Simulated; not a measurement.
GaGeTe:

```xyz
6
Lattice="2.0361 1.1755 12.0049 -2.0361 1.1755 12.0049 0.0000 -2.3511 12.0049" Properties=species:S:1:pos:R:3 pbc="T T T"
Te    0.0000    0.0000   31.9222
Te    0.0000    0.0000    4.0925
Ge    0.0000    0.0000   24.4095
Ge    0.0000    0.0000   11.6053
Ga    0.0000    0.0000   26.8456
Ga    0.0000    0.0000    9.1691
```

The cell is a database's computed one.

| Item | Value |
| --- | --- |
| Program | unnamed code |
| Task | single point |
| Functional | PBEsol |
| Potentials or basis | built-in PAW |
| Cutoff | 420 eV (not typed: the program's choice for these potentials) |
| k mesh | 8 × 8 × 8 |
| Occupations | fermi-dirac, width 0.05 eV |
| Spin | no spin polarisation |

On this cell: pressure -0.6 GPa; largest force 0.028 eV/Å; band gap on the k mesh 0.22 eV, direct.

The same run follows on a disturbed copy (atoms moved at random, drawn with an rms of 0.05 Å):

```xyz
6
Lattice="2.0361 1.1755 12.0049 -2.0361 1.1755 12.0049 0.0000 -2.3511 12.0049" Properties=species:S:1:pos:R:3 pbc="T T T"
Te   -0.0115   -0.0049   31.9653
Te   -0.0035   -0.0160    4.1070
Ge   -0.0166    0.0197   24.3946
Ge   -0.0230    0.0043   11.6290
Ga   -0.0266   -0.0843   26.8470
Ga   -0.0061    0.0086    9.1906
```

Question: What does the disturbed cell give?

Answer: The energy moves by +3.7 meV/atom; pressure -0.4 GPa; largest force 0.365 eV/Å; band gap on the k mesh 0.09 eV, direct.

Forces in eV/Å, atoms in the order of the input:
```
Te   0.023  0.063 -0.160
Te  -0.130 -0.281 -0.029
Ge  -0.061 -0.185  0.297
Ge   0.071  0.141 -0.183
Ga   0.131  0.335 -0.059
Ga  -0.033 -0.074  0.134
```

Stress tensor (GPa, compression positive):
```
-0.10  0.13 -0.19
 0.13 -0.67 -0.35
-0.19 -0.35 -0.39
```

Caveats: spin-orbit coupling is left out, which moves the levels of the heavy elements; the PAW data sets come from PBE, with cores solved anew for the run's functional, which leaves a small shift of forces and pressure.

A k mesh can miss the band edges.

Of two timed runs behind this (PBEsol single point; inputs of 6 atoms), the shorter needed 31 s of wall time and the longer 3 min, on one thread of Intel Xeon at 2.3 GHz. Launch command: `dft run input.yaml --threads 1 --pin off --max-ram 3584MiB --backend cpu --events-out ev --progress --plain --runs-dir out`. The hosts were shared with other jobs. The program was a development build.
